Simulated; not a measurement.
RbC2N3: field gradients at two levels of theory

Cell: a COD entry, its atoms then relaxed with PBE in this cell.

```cif
data_RbC2N3
_symmetry_space_group_name_H-M 'Pbcm'
_symmetry_Int_Tables_number 57
_cell_length_a 8.5609
_cell_length_b 6.6171
_cell_length_c 7.6507
_cell_angle_alpha 90.000
_cell_angle_beta 90.000
_cell_angle_gamma 90.000
loop_
_atom_site_label
_atom_site_type_symbol
_atom_site_symmetry_multiplicity
_atom_site_Wyckoff_symbol
_atom_site_fract_x
_atom_site_fract_y
_atom_site_fract_z
Rb Rb 4 c 0.6821 0.2500 0.0000
C5 C 4 d 0.3172 0.2693 0.2500
C9 C 4 d 0.0660 0.1439 0.2500
N13 N 4 d 0.9286 0.1424 0.2500
N17 N 4 d 0.2175 0.1217 0.2500
N21 N 4 d 0.4203 0.3883 0.2500
```

One atom of each set is listed.

First run. Level of theory: DFT, PBE, plane waves and PAW, scalar-relativistic, 420 eV cutoff, Γ-centred 4×4×4 k-points, Fermi–Dirac smearing 0.02 eV.

```
site  V_zz (10²¹ V/m²)     η
  Rb              2.41  0.37
  C5             -2.56  0.17
  C9             -2.24  0.08
 N13             -3.96  0.49
 N17              7.90  0.39
 N21             -3.52  0.58
```

Second run. The same atoms and settings, except that the gradients are read without the response of the frozen cores to their surroundings (frozen_core: stored), which the first run includes.

**Question.** What does the second run give?

**Answer.** 

```csv
site,V_zz,η,change of V_zz
Rb,2.35,0.36,-0.06
C5,-2.39,0.19,+0.17
C9,-2.06,0.09,+0.18
N13,-3.87,0.51,+0.09
N17,8.24,0.39,+0.34
N21,-3.42,0.61,+0.10
```

The largest change of V_zz is on N17, from 7.90 to 8.24. In per cent, |V_zz| changes by -3 on Rb, -8 to -7 on C, -3 to +4 on N (all sites that start above 0.5).

Without spin–orbit coupling (the program notes it for Rb) the gradients can shift by some per cent, and by up to a factor of two, as the program warns. The database positions were far from equilibrium, so the relaxed structure may not be the compound's real one.

Run times: of two timed runs behind this (inputs of 24 atoms), the shorter took 1.8 min of wall time and the longer 9.8 min, on one thread of Arm Neoverse V2. Launch command: `dft run input.yaml --threads 1 --pin off --max-ram 3072MiB --backend cpu --events-out ev --progress --plain --runs-dir out`. The hosts were shared, and the program was a development build.
